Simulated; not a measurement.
**Sensitivity of the gradients in Li₂SeO₄ to the input**

Cell: a computed structure from the Materials Project (it need not be an observed phase).

```cif
data_Li2SeO4
_symmetry_space_group_name_H-M 'R-3:H'
_symmetry_Int_Tables_number 148
_cell_length_a 13.2382
_cell_length_b 13.2382
_cell_length_c 11.7437
_cell_angle_alpha 90.000
_cell_angle_beta 90.000
_cell_angle_gamma 120.000
loop_
_atom_site_label
_atom_site_type_symbol
_atom_site_symmetry_multiplicity
_atom_site_Wyckoff_symbol
_atom_site_fract_x
_atom_site_fract_y
_atom_site_fract_z
Li1 Li 18 f 0.2175 0.0497 0.5919
Li3 Li 18 f 0.1264 0.4488 0.5556
Se Se 18 f 0.9264 0.1852 0.3215
O19 O 18 f 0.1853 0.1776 0.5684
O21 O 18 f 0.1862 0.1356 0.2644
O22 O 18 f 0.3929 0.1801 0.3556
O24 O 18 f 0.6787 0.6270 0.5669
```

One atom of each set is listed; the run and its k-mesh use a cell of 42 atoms with edges of 8.59, 8.59, 8.59 Å.

Reference run. Level of theory: DFT, PBE, plane waves and PAW, scalar-relativistic, 420 eV cutoff, Γ-centred 3×3×3 k-points, Fermi–Dirac smearing 0.02 eV.

Q: The input is changed as follows: `basis.ecutwfc`: not typed → 18.4 Ry. What happens to V_zz (10²¹ V/m²) and η?

A: 

```tsv
site	V_zz reference	η reference	V_zz changed	η changed
Li1	0.18	0.12	0.18	0.19
Li3	-0.20	0.24	-0.17	0.43
Se	-1.69	0.44	-1.72	0.24
O19	17.50	0.17	16.16	0.16
O21	17.70	0.23	16.39	0.21
O22	17.58	0.21	16.30	0.20
O24	17.56	0.07	16.28	0.07
```

The largest change of V_zz is on O19, from 17.50 to 16.16. In per cent, |V_zz| changes by +2 on Se, -8 to -7 on O (all sites that start above 0.5). Where |V_zz| stays above 0.1, η moves most on Se, from 0.44 to 0.24. SCF iterations: 9 and 10. New warnings: cutoff below recommended. In the changed run the cutoff of 250 eV lies below the one recommended for these PAW files, so its values aren't converged ones.

On the reference run: The largest force is 0.3 eV/Å, so the atoms aren't at the calculated equilibrium and relaxing them would move these values. With these PAW files V_zz is typically within 2 to 3 % of all-electron values, but misses above 10 % occur on Li.

Time and hardware: of two timed runs behind this (inputs of 42 atoms), the shorter needed 51 s of wall time and the longer 92 s, on one thread of Arm Neoverse V1. Launch command: `dft run input.yaml --threads 1 --pin off --max-ram 2560MiB --backend cpu --events-out ev --progress --plain --runs-dir out`. The hosts were shared with other jobs. The program was a development build.
